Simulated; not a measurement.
# NbRh: the effect of functional

Crystal: NbRh.

```xyz
2
Lattice="2.8229 0.0000 0.0000 0.0000 2.8229 0.0000 0.0000 0.0000 3.7834" Properties=species:S:1:pos:R:3 pbc="T T T"
Rh    1.4115    1.4115    1.8917
Nb    0.0000    0.0000    0.0000
```

The cell isn't the ideal one: volume scaled by 0.98.

Alike in all runs:

| Item | Value |
| --- | --- |
| Program | unnamed code |
| Task | single point |
| Potentials or basis | built-in PAW |
| k mesh | 9 × 9 × 7 |
| Occupations | fermi-dirac, width 0.05 eV |
| Spin | no spin polarisation |

Q: One run gave: pressure 8.9 GPa. Which functional did it use?
A. r2SCAN
B. LDA
C. PBEsol

A: A.

```csv
functional,cutoff,pressure (GPa)
LDA,420 eV (not typed: the program's choice for these potentials),-1.1
PBEsol,420 eV (not typed: the program's choice for these potentials),4.0
r2SCAN,500 eV (not typed: the program's choice for these potentials),8.9
```

Caveats: the PAW data sets come from PBE, with cores solved anew for the run's functional, which leaves a small shift of forces and pressure.

Runs at the PBE level aren't shown here.

Wall time of the runs with 2 atoms in the input: LDA single point, 1.7 s; PBEsol single point, 2.1 s; r2SCAN single point, 3.4 s. They ran on 2 threads of AMD EPYC (Zen 3). Each time covers all that its run computed. The hosts were shared, and the program was a development build.
